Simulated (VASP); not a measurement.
Here is a VASP 6.6.1 calculation.

INCAR

```
SYSTEM = GdIn3
PREC = Accurate
ENCUT = 600
EDIFF = 1E-6
ISMEAR = -1
SIGMA = 0.05
LREAL = .FALSE.
LASPH = .TRUE.
NELM = 120
ALGO = Normal
ISIF = 3
LWAVE = .FALSE.
LCHARG = .FALSE.
ISPIN = 2
MAGMOM = 7 0 0 0
LORBIT = 11
LMAXMIX = 6
GGA = PE
IVDW = 12
IBRION = 2
NSW = 60
EDIFFG = -0.02
```

KPOINTS

```
regular mesh
0
G
  5 5 5
  0 0 0
```

Contents of POSCAR:

```
GdIn3
1.0
    4.6393402700      0.0000000000      0.0000000000
    0.0000000000      4.6393402700      0.0000000000
    0.0000000000      0.0000000000      4.6393402700
Gd In
1 3
Direct
    0.0000000000      0.0000000000      0.0000000000
    0.5000000000      0.5000000000      0.0000000000
    0.0000000000      0.5000000000      0.5000000000
    0.5000000000      0.0000000000      0.5000000000
```

Potentials or basis: VASP PAW PBE potentials, release 64 (Gd, In_d).

Launch:

```sh
$ cat potpaw_PBE.64/Gd/POTCAR potpaw_PBE.64/In_d/POTCAR > POTCAR
$ mpirun -np 1 vasp_std > vasp.out
```

Q: Estimate the relaxed volume.

A: 24.25 Å³/atom.

Q: What does it give for the site moments?

A: Gd +6.78; In -0.03 μB.

Q: What does it give for the space group after relaxing (to 0.05 Å)?

A: Pm-3m (No. 221).

Final structure:
```cif
data_structure
_symmetry_space_group_name_H-M 'P 1'
_symmetry_Int_Tables_number 1
_cell_length_a 4.5949
_cell_length_b 4.5949
_cell_length_c 4.5949
_cell_angle_alpha 90.000
_cell_angle_beta 90.000
_cell_angle_gamma 90.000
_cell_volume 97.01
loop_
_atom_site_label
_atom_site_type_symbol
_atom_site_fract_x
_atom_site_fract_y
_atom_site_fract_z
_atom_site_occupancy
Gd1 Gd 0.00000 0.00000 0.00000 1
In1 In 0.50000 0.50000 0.00000 1
In2 In 0.00000 0.50000 0.50000 1
In3 In 0.50000 0.00000 0.50000 1
```

Caveat: without U or exact exchange the f levels are misplaced, which can shift volumes; pairwise dispersion overbinds metals, which lowers pressure and volume. The state reached can hang on the start; a lower one may exist.

Timing: the PBE+D3(BJ) cell relaxation behind this (4 atoms in its input) took 9.8 min of wall time on one MPI rank of AMD EPYC 7R13 (Zen 3). The host was shared with other jobs, which can slow a run.
